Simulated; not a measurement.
## Co: checking an input

We look at Co: an experimental structure (space group P6_3/mmc), with 2 atoms per cell. Source: COD entry 9011616; it may be a high-temperature, high-pressure or metastable form.

Theory: DFT, PBE, PAW, plane waves, scalar-relativistic.

```yaml
crystal:
  lattice:
    - [2.52700165, 0.0, 0.0]
    - [-1.26350082, 2.18844762, 0.0]
    - [0.0, 0.0, 4.119]
  atoms:
    - { symbol: Co, position: [0.33333333, 0.66666667, 0.25], spin: 3.0 }
    - { symbol: Co, position: [0.66666667, 0.33333333, 0.75], spin: 3.0 }
magnetization:
  spin_polarized: true
hamiltonian:
  xc: pbe
  pseudopotentials: { kind: paw }
basis:
  ecutwfc: 420
kpoints:
  mp_grid: { grid: [11, 11, 6] }
scf:
  occupations: { method: fermi_dirac, width: 0.1 }
  lower_state_search: "off"
  n_extra_bands: 0
  max_iter: 80
output:
  forces: true
  stress: true
```

Only one magnetic start was run, with no search, so the state need not be the lowest.

The run was started with:
```sh
dft run input.yaml --threads 2 --pin off --max-ram 5120MiB --backend cpu --events-out ev --progress --plain --runs-dir out
```

Machine: 2 threads of Arm Neoverse V1, with other jobs on the host.

Problem. Does the program run this input?

Solution. No, it refuses it: inconsistent input (scf.n_extra_bands): n_bands = 17 cannot host the net starting moment |Σ_I m_I| = 6.0000 μB: with N_el = 34 the majority spin channel must hold (N_el + |M|)/2 = 20.0000 electrons at no more than one per band — at least 20 bands (17 bands cap the reachable moment at 2·n_bands − N_el = 0.0000 μB) [...]

Problem. What has to change?

Solution. The setting at fault is “0 bands beyond the filled ones”: with Fermi–Dirac smearing of 0.1 eV and the automatic number of bands the same cell converges in 9 iterations, ferromagnetic, site moments Co1 1.69, Co2 1.69 μB, total 3.22 μB per cell, no gap on the k-mesh. Changes that cure it: 12 bands beyond the filled ones (9 iterations).
